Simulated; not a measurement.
# TiCo$_{2}$: Hf on the Ti sites

All numbers below come from DFT PBEsol, scalar-relativistic, plane waves, PAW. Settings: 420 eV cutoff, 8×8×6 k-mesh, Gaussian smearing of 0.10 eV, no spin polarisation.

Starting point, cell and atoms relaxed:

```
Ti Co
1.0
     3.27632    3.27632    0.00000
    -3.27632    3.27632    0.00000
     0.00000    0.00000    6.55264
Ti Co
4 8
Direct
  0.00000 0.00000 0.50000
  0.50000 0.50000 0.00000
  0.50000 0.00000 0.75000
  0.00000 0.50000 0.25000
  0.25000 0.00000 0.12500
  0.75000 0.50000 0.62500
  0.50000 0.25000 0.37500
  0.00000 0.75000 0.87500
  0.75000 0.00000 0.12500
  0.25000 0.50000 0.62500
  0.50000 0.75000 0.37500
  0.00000 0.25000 0.87500
```

Hf takes some of the 4 Ti sites (atoms counted from 1 in the order above); cell and atoms are relaxed within the symmetry of each ordered start. The mixing energy is per mixed site over the two end members in this structure and cell, which needn't be the stable phases, so a gain doesn't show that the mixture is stable. These are small ordered cells, not random alloys.

Spin–orbit coupling is left out, which can shift energies with elements as heavy as these.

```
x(Hf) sites with Hf  ΔH_mix (meV/site) V (Å³/atom) excess V (%) space group
0.000           none                0.0        11.72          0.00  Fd-3m (227)
0.250              3               -3.4        12.03          0.08  P-4m2 (115)
0.500            2 3               -3.9        12.34          0.16    Pmma (51)
0.500            1 2               -2.1        12.33          0.10  F-43m (216)
0.750          1 2 4               -1.9        12.62          0.02  P-4m2 (115)
1.000            all                0.0        12.92          0.00  Fd-3m (227)
```

Cost: 6 runs of about 73 core-minutes in all, on Arm Neoverse V2 (shared hosts).